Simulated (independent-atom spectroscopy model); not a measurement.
Simulated for a thin foil from relativistic binary-encounter-Bethe cross sections with tabulated yields, Coster-Kronig feeding and branching; no absorption or detector response. Only a fixed set of main lines is modelled (Kα, Kβ; from Sc Lℓ, Lη, Lα, Lβ1-4,6,15, Lγ1-3; from Gd Mα and Mβ, which are rough), and Siegbahn partners within 80 eV are merged at their weighted mean. Lines under 0.5 % are left out. Conditions: 120 keV beam, spectrum up to 20 keV.

**Question.** Every element of the compound shows at least one peak. Which elements are present, and in what ratio?

```csv
energy (keV),relative intensity
1.254,100.0
5.177,2.4
5.817,0.69
5.843,57.7
6.438,3.8
6.457,25.5
6.571,5.5
6.617,0.55
6.844,9.7
7.484,4.4
7.784,2.2
```

In this model the signal per atom, relative to the largest, is 0.866 for the peak at 1.254, 1.00 for the peak at 5.843.

**Answer.** EuMg₂. Assignments: 1.254 Mg Kα1,2, 5.177 Eu Lℓ, 5.817 Eu Lη, 5.843 Eu Lα1,2, 6.438 Eu Lβ4, 6.457 Eu Lβ1, 6.571 Eu Lβ3, 6.617 Eu Lβ6, 6.844 Eu Lβ2,15, 7.484 Eu Lγ1, 7.784 Eu Lγ2,3. Intensity over signal per atom gives Mg 100.0/0.866 ≈ 120, Eu 57.7/1.00 ≈ 58, in the ratio 2 : 1.
